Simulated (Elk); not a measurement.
## A series in volume per atom on Nb

All-electron APW+lo DFT of a crystal at fixed atoms; charges and moments inside the muffin-tin spheres and between them, moments signed along the start. The results are calculated, by Elk 11.2.3 patched.

Cell of the first row (space group Im-3m, No. 229):
```
CELL_PARAMETERS angstrom
-1.62500 1.62500 1.62500
1.62500 -1.62500 1.62500
1.62500 1.62500 -1.62500
ATOMIC_POSITIONS crystal
Nb 0.00000 0.00000 0.00000
```

Settings of every row: method all-electron APW+lo; functional PBE; relativity scalar; k mesh 12x12x12; filling fermi-dirac; smearing width 0.0544 eV; radius times cutoff 8; density cutoff 16 1/bohr; wave l max 10; potential l max 7; inner l max 3; radial mesh scale 2; empty states per atom 8; radial step 4; loop limit 120; point nuclei yes; added local orbitals none.

Atom:
```
element  start moment (sign of the seed field)  sphere radius (Å)
     Nb                                      0             1.3229
```

```
row  volume per atom (Å³)  interstitial charge (electrons)
  1                17.163                           1.8637
  2                17.528                           1.9051
  3                17.893                           1.9442
  4                18.075                           1.9628
  5                18.258                           1.9808
  6                18.441                           1.9983
  7                18.623                           2.0152
  8                18.988                                ?
  9                19.171                           2.0631
 10                19.354                           2.0781
```

Question: what interstitial charge should row 8 give?

Worked fit of interstitial charge. Take t = volume per atom − 18, in Å³. The shown rows have t = -0.837, -0.472, -0.107, 0.075, 0.258, 0.441, 0.623, 1.171, 1.354. Least squares give interstitial charge = 1.95505 + 0.102038 × t − 0.008307 × t² electrons; a straight line predicts inner rows, each left out in turn, worse (root mean square 0.0035 against 0.00016 electrons). The rows lie off it by -0.0001, 0.0001, 0.0002, 0.0001, 0.0000, -0.0001, -0.0002, 0.0000, 0.0001. The withheld row has t = 0.988, so the fit gives 1.95505 + 0.102038 × (0.988) − 0.008307 × (0.988)² = 2.0478 electrons.

The calculation gave 2.0476 electrons. The fit lies 0.0002 electrons (0.093 % of the column's range) above it; its largest miss of a shown row is 0.0002 electrons.

Run times: 10 timed runs behind this took 13 to 34 s of wall time each (median 13 s), on one thread of Arm Neoverse N1 or Arm Neoverse V1. Launch command: `OMP_NUM_THREADS=1 elk`. The hosts were shared with other jobs, which can slow a run.
